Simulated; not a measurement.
Crystal: CuO (Tenorite).

```xyz
4
Lattice="2.3418 -1.7113 0.0000 2.3418 1.7113 0.0000 -0.8500 0.0000 5.0579" Properties=species:S:1:pos:R:3 pbc="T T T"
Cu    0.7459   -0.8557    2.5289
Cu    1.1709    0.8557    0.0000
O     1.7043    0.2793    3.7934
O     2.1293   -0.2793    1.2645
```

Base run:

```yaml
Program: an electronic-structure code
Functional: LDA
Potentials_or_basis: built-in PAW
Cutoff: "420 eV (not typed: the program's choice for these potentials)"
k_mesh: 10 × 10 × 5
Occupations: fermi-dirac, width 0.05 eV
Spin: no spin polarisation
```

Its results: band gap on the k mesh none (metal or under the smearing width); pressure -9.6 GPa; largest force 0.473 eV/Å.

Task: The run is repeated on the same cell with these changes: functional from LDA to PBE. What comes out?

Result: Band gap on the k mesh none (metal or under the smearing width); pressure 5.7 GPa; largest force 0.263 eV/Å.

PBE binds less tightly than LDA, so the same cell stands under more pressure.

Caveats: the run has no spin polarisation; semilocal functionals often make such compounds metallic where correlation or magnetic order opens a gap, which also shifts bond lengths; the PAW data sets come from PBE, with cores solved anew for the run's functional, which leaves a small shift of forces and pressure (some runs).

Wall times with 4 atoms in the input: PBE band structure, 8.2 s on 2 threads of Arm Neoverse V1; LDA band structure, 12 s on one thread of Intel Xeon at 2.3 GHz. The times give a sense of scale, and aren't a controlled comparison. The hosts were shared, and the program was a development build.
